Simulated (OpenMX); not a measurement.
# TiCo (Pm-3m) in OpenMX: reference runs, part 2 of 2

OpenMX 3.8.5. The steps go on from the part before.

### 3 Single point, PBE, collinear spin, ferromagnetic start (atoms moved at random, drawn with an rms of 0.05 Å)

Contents of TiCo.dat:

```
System.CurrrentDirectory             ./
System.Name                          TiCo
DATA.PATH                            ./DFT_DATA13
level.of.stdout                      1
level.of.fileout                     0
Species.Number                       2
<Definition.of.Atomic.Species
  Co  Co6.0H-s3p2d2          Co_PBE13H
  Ti  Ti7.0-s3p2d2           Ti_PBE13
Definition.of.Atomic.Species>

Atoms.Number                         2
Atoms.SpeciesAndCoordinates.Unit     FRAC
<Atoms.SpeciesAndCoordinates
    1  Co    0.5055210000    0.5022710000    0.4966010000   9.500  7.500
    2  Ti    0.0047930000   -0.0085480000   -0.0036040000   6.500  5.500
Atoms.SpeciesAndCoordinates>

Atoms.UnitVectors.Unit               Ang
<Atoms.UnitVectors
     2.9861109900    0.0000000000    0.0000000000
     0.0000000000    2.9861109900    0.0000000000
     0.0000000000    0.0000000000    2.9861109900
Atoms.UnitVectors>

scf.XcType                           GGA-PBE
scf.SpinPolarization                 on
scf.ElectronicTemperature            580.226
scf.energycutoff                     500.0
scf.maxIter                          160
scf.EigenvalueSolver                 band
scf.Kgrid                            9 9 9
scf.Mixing.Type                      rmm-diisk
scf.Init.Mixing.Weight               0.01
scf.Min.Mixing.Weight                0.001
scf.Max.Mixing.Weight                0.2
scf.Mixing.History                   40
scf.Mixing.StartPulay                15
scf.criterion                        1.0e-8
scf.stress.tensor                    on
MD.Type                              nomd
```

Potentials or basis: OpenMX 2013 PBE set, Co6.0H-s3p2d2, Ti7.0-s3p2d2, grid cutoff 500 Ry.

Run with:

```bash
openmx TiCo.dat -nt 1 > TiCo.std
```

TiCo.out:

```text
Required cutoff energy (Ryd) for 3D-grids = 500.0000
      Used cutoff energy (Ryd) for 3D-grids = 495.9183, 495.9183, 495.9183
  Num. of grids of a-, b-, and c-axes = 40, 40, 40

  Num.Grid1.    40
  Num.Grid2.    40
  Num.Grid3.    40

  Cell_Volume =    179.686043025644 (Bohr^3)
  GridVol     =      0.002807594422 (Bohr^3)
  Cell vectors (bohr) of the grid cell (gtv)
    gtv_a =  0.141073288565,  0.000000000000,  0.000000000000
    gtv_b =  0.000000000000,  0.141073288565,  0.000000000000
    gtv_c =  0.000000000000,  0.000000000000,  0.141073288565
    |gtv_a| =  0.141073288565
    |gtv_b| =  0.141073288565
    |gtv_c| =  0.141073288565

***********************************************************

***********************************************************
                  SCF history at MD= 1
***********************************************************

   SCF=   1  NormRD=  1.000000000000  Uele= -36.845288608502
   SCF=   2  NormRD= 11.927375180965  Uele= -36.973268798837
   SCF=   3  NormRD= 11.738576195238  Uele= -36.983824171726
   SCF=   4  NormRD=  6.901586403940  Uele= -37.339167443045
   SCF=   5  NormRD=  5.493095833783  Uele= -37.670399850821
   SCF=   6  NormRD=  4.839348256289  Uele= -38.088783380944
   SCF=   7  NormRD=  3.924640997542  Uele= -38.185944372796
   SCF=   8  NormRD=  4.331721181857  Uele= -38.659852014671
   SCF=   9  NormRD=  2.782497157390  Uele= -38.444068215255
   SCF=  10  NormRD=  2.535369481687  Uele= -38.583535089913
[... 12 lines left out ...]
   SCF=  23  NormRD=  0.013924600221  Uele= -38.649355155306
   SCF=  24  NormRD=  0.005311686371  Uele= -38.648988468297
   SCF=  25  NormRD=  0.011093927560  Uele= -38.648948297707
   SCF=  26  NormRD=  0.004018005826  Uele= -38.649307161520
   SCF=  27  NormRD=  0.001471944341  Uele= -38.649467030357
   SCF=  28  NormRD=  0.000452948548  Uele= -38.649519006812
   SCF=  29  NormRD=  0.000153317988  Uele= -38.649530523750
   SCF=  30  NormRD=  0.000029689109  Uele= -38.649535774313
   SCF=  31  NormRD=  0.000001071917  Uele= -38.649537121454
   SCF=  32  NormRD=  0.000001293194  Uele= -38.649537125335

***********************************************************
        Total energy (Hartree) at MD = 1
***********************************************************

  Uele.        -38.649537125335

  Ukin.        101.929076030141
  UH0.       -2538.414966245895
  UH1.           0.023564015014
  Una.         -91.213618930988
  Unl.         -17.574694231456
  Uxc0.        -13.391492349065
  Uxc1.        -12.509100846518
  Ucore.      2365.274385408497
  Uhub.          0.000000000000
  Ucs.           0.000000000000
  Uzs.           0.000000000000
  Uzo.           0.000000000000
  Uef.           0.000000000000
  UvdW           0.000000000000
  Utot.       -205.876847150270

  Note:
[... 19 lines left out ...]
  (see also PRB 72, 045121(2005) for the energy contributions)

  Chemical potential (Hartree)      -0.207344412738

***********************************************************
           Eigenvalues (Hartree) of SCF KS-eq.
***********************************************************

   Chemical Potential (Hatree) =  -0.20734441273800
   Number of States            =  29.00000000000003
   Eigenvalues
              Up-spin           Down-spin

   kloop=0
   k1=  -0.44444 k2=  -0.44445 k3=  -0.44444

    1   -3.72414126699453  -3.67929442977728
    2   -2.37929385827724  -2.33542445417646
    3   -2.37924519436808  -2.33538065652298
    4   -2.37919533339632  -2.33531152436768
    5   -2.30337045387281  -2.30485044685293
    6   -1.43723888727642  -1.43892693720864
[... 14 lines left out ...]
   21    0.09698499504113   0.09953095983543
   22    0.09738996927935   0.10002910323995
   [... 16 higher levels ...]

   kloop=1
   k1=  -0.44444 k2=  -0.44445 k3=  -0.33333

    1   -3.72455065393249  -3.67970424575170
    2   -2.37886112321513  -2.33499285793270
    3   -2.37878710726627  -2.33490741663149
    4   -2.37832673937136  -2.33445401721772
    5   -2.30352335215427  -2.30499800185313
    6   -1.43743337952204  -1.43911958269637
[... 14 lines left out ...]
   21    0.08183379689168   0.09081492506998
   22    0.13094537565112   0.13360504813373
   [... 16 higher levels ...]

   [... 362 further k-points ...]

   kloop=364
   k1=   0.00000 k2=  -0.00000 k3=   0.00000

    1   -3.72443529795105  -3.67960066952138
    2   -2.37419874800739  -2.33029268394676
    3   -2.37418855686950  -2.33028591008104
    4   -2.37418600725336  -2.33027071108693
    5   -2.30663707651987  -2.30814056527256
    6   -1.42853997100430  -1.43013678559855
[... 14 lines left out ...]
   21    0.13588039241955   0.13933358006548
   22    0.13625877559794   0.13973817771902
   [... 16 higher levels ...]

***********************************************************
                   Mulliken populations
***********************************************************

  Total spin moment (muB)   0.859413450

                    Up spin      Down spin     Sum           Diff
      1   Co      9.133744325  8.114780682  17.248525007   1.018963642
      2   Ti      5.795962401  5.955512592  11.751474993  -0.159550192

 Sum of MulP: up   =    14.92971 down          =    14.07029
              total=    29.00000 ideal(neutral)=    29.00000

  Decomposed Mulliken populations

    1   Co          Up spin      Down spin     Sum           Diff
            multiple
  s           0    0.998112654  0.997692048   1.995804702   0.000420607
   sum over m      0.998112654  0.997692048   1.995804702   0.000420607
  s           1    0.383829806  0.343376309   0.727206116   0.040453497
   sum over m      0.383829806  0.343376309   0.727206116   0.040453497
  s           2    0.009876751  0.004955370   0.014832121   0.004921381
   sum over m      0.009876751  0.004955370   0.014832121   0.004921381
   sum over m+mul  1.391819212  1.346023727   2.737842939   0.045795485
  px          0    0.996647723  0.997908045   1.994555768  -0.001260322
  py          0    0.996664740  0.997923360   1.994588100  -0.001258620
  pz          0    0.996658872  0.997918550   1.994577422  -0.001259678
   sum over m      2.989971335  2.993749955   5.983721291  -0.003778620
  px          1    0.120662136  0.116092169   0.236754305   0.004569967
  py          1    0.120607219  0.116143592   0.236750812   0.004463627
  pz          1    0.120668348  0.116098117   0.236766466   0.004570231
   sum over m      0.361937704  0.348333879   0.710271583   0.013603825
   sum over m+mul  3.351909039  3.342083834   6.693992873   0.009825205
  d3z^2-r^2   0    0.870557103  0.473092441   1.343649544   0.397464662
  dx^2-y^2    0    0.870812872  0.472978810   1.343791682   0.397834062
  dxy         0    0.871313152  0.820407869   1.691721021   0.050905284
  dxz         0    0.871395219  0.820579405   1.691974624   0.050815814
  dyz         0    0.871303606  0.820390158   1.691693764   0.050913448
   sum over m      4.355381953  3.407448683   7.762830636   0.947933270
  d3z^2-r^2   1    0.009585982  0.002442254   0.012028236   0.007143728
  dx^2-y^2    1    0.009607449  0.002450878   0.012058326   0.007156571
  dxy         1    0.005144614  0.004777439   0.009922053   0.000367175
  dxz         1    0.005153544  0.004778173   0.009931716   0.000375371
  dyz         1    0.005142533  0.004775695   0.009918228   0.000366837
   sum over m      0.034634121  0.019224439   0.053858559   0.015409682
   sum over m+mul  4.390016073  3.426673121   7.816689195   0.963342952

    2   Ti          Up spin      Down spin     Sum           Diff
            multiple
  s           0    0.991471625  0.991706152   1.983177777  -0.000234527
   sum over m      0.991471625  0.991706152   1.983177777  -0.000234527
  s           1    0.309758879  0.325842976   0.635601855  -0.016084096
   sum over m      0.309758879  0.325842976   0.635601855  -0.016084096
  s           2    0.008911492  0.009838952   0.018750445  -0.000927460
   sum over m      0.008911492  0.009838952   0.018750445  -0.000927460
   sum over m+mul  1.310141997  1.327388080   2.637530076  -0.017246083
  px          0    0.980271742  0.980906153   1.961177895  -0.000634411
  py          0    0.980293671  0.980923892   1.961217563  -0.000630221
  pz          0    0.980269285  0.980903774   1.961173058  -0.000634489
   sum over m      2.940834698  2.942733819   5.883568516  -0.001899121
  px          1    0.095427604  0.116133236   0.211560840  -0.020705632
  py          1    0.095676466  0.116289412   0.211965879  -0.020612946
  pz          1    0.095420034  0.116128170   0.211548204  -0.020708136
   sum over m      0.286524105  0.348550818   0.635074923  -0.062026713
   sum over m+mul  3.227358803  3.291284637   6.518643439  -0.063925834
  d3z^2-r^2   0    0.215197779  0.256042598   0.471240377  -0.040844820
  dx^2-y^2    0    0.215482534  0.256024021   0.471506555  -0.040541488
  dxy         0    0.294030708  0.291044234   0.585074942   0.002986475
  dxz         0    0.294505214  0.291326383   0.585831597   0.003178831
  dyz         0    0.294024379  0.291060378   0.585084757   0.002964000
   sum over m      1.313240613  1.385497615   2.698738228  -0.072257001
  d3z^2-r^2   1   -0.006696935 -0.007511322  -0.014208257   0.000814388
  dx^2-y^2    1   -0.006701845 -0.007516646  -0.014218492   0.000814801
  dxy         1   -0.013789183 -0.011205398  -0.024994581  -0.002583785
  dxz         1   -0.013802015 -0.011219519  -0.025021534  -0.002582496
  dyz         1   -0.013789034 -0.011204853  -0.024993887  -0.002584182
   sum over m     -0.054779012 -0.048657738  -0.103436750  -0.006121274
   sum over m+mul  1.258461601  1.336839876   2.595301478  -0.078378275

***********************************************************
       xyz-coordinates (Ang) and forces (Hartree/Bohr)
***********************************************************

<coordinates.forces
  2
    1    Co     1.50954   1.49984   1.48291  -0.000040572692 -0.002605695960  0.000005913092
    2    Ti     0.01431   2.96059   2.97535   0.000141112159  0.002692325170  0.000127114625
coordinates.forces>

***********************************************************
       Fractional coordinates of the final structure
***********************************************************

     1     Co     0.50552100000000   0.50227100000000   0.49660100000000
     2     Ti     0.00479300000000   0.99145200000000   0.99639600000000
```

Hardware: 1 thread of AMD EPYC 7R43 (Zen 3), shared host.

Results:

```
Free energy            : -5602.2107 eV
Pressure               : 1.9 GPa
Largest force          : 0.139 eV/Å
Band gap on the k mesh : none (metal or under the smearing width)
Net moment             : 0.86 μB per cell
Site moments           : Co +1.02; Ti -0.16 μB
Mulliken charges       : Co -0.25; Ti +0.25 e
```

Forces on the atoms (eV/Å):
```
Co  -0.002 -0.134  0.000
Ti   0.007  0.138  0.007
```

Caveat: Mulliken charges move with the basis; the basis of atomic orbitals isn't converged, which shifts pressures, moduli and gaps.
